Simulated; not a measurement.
The elements of this relaxed trial crystal are hidden behind letters.

```
lattice vectors (Å)
   3.2698    0.0000    0.0000
   0.0000    3.2698    0.0000
   0.0000    0.0000    8.3404
fractional positions
X 0.5000 0.5000 0.5000
X 0.0000 0.0000 0.7660
X 0.0000 0.0000 0.2340
Z 0.0000 0.0000 0.0000
```

All numbers below come from DFT PBE, scalar-relativistic, plane waves, PAW. The final run on the 4-atom cell used 420 eV, a Γ-centred 14×14×6 mesh, 0.10 eV smearing and no spin polarisation.

- Space group: P4/mmm (No. 123)
- Conventional cell: a = 3.270 Å, c = 8.340 Å
- Volume per atom: 22.29 Å³
- Density: 5.39 g/cm³
- Energy over the elements: −0.94 eV/atom
- Gap on the 14×14×6 mesh of the 4-atom cell: 0 eV (a metal)

Energies are uncorrected and count from the elements' standard states at the same level.

Task: X is a d-block element of period 5 and Z is a p-block element of period 2. Which elements are they?

Result: X = Zr, Z = O, so the formula is Zr3O. Density times volume gives a mean mass of 5.39 × 22.29/1.6605 = 72.4 u per atom, and this set has 72.4 u. Zr on a site of symmetry 4/mmm has 12 Zr at 3.20–3.27 Å; Zr on a site of symmetry 4mm is surrounded by 1 O at 1.95 Å and 8 Zr at 3.20–3.27 Å; O is surrounded by 2 Zr at 1.95 Å. Other sets within the hints have nearly the same mass, so mass alone doesn't settle it; this one was computed.

Symmetry constrained the relaxation, so the result can be a saddle point. Another cell of Zr3O relaxed alike, in P6_322 (a cell as deposited in COD), lies 0.45 eV/atom lower, so this cell isn't the stable form at this level.

Wall times, where recorded: PBE single point (2 runs, 4 atoms), 3.1 to 10 s each; PBE cell relaxation (3 runs, 4 to 8 atoms), 73 s to 4.5 min each. They ran on one thread of Arm Neoverse V2. Launch command: `dft run input.yaml --threads 1 --pin off --max-ram 2560MiB --backend cpu --events-out ev --progress --plain --runs-dir out`. Each time covers all that its run computed. The hosts were shared with other jobs. The program was a development build.
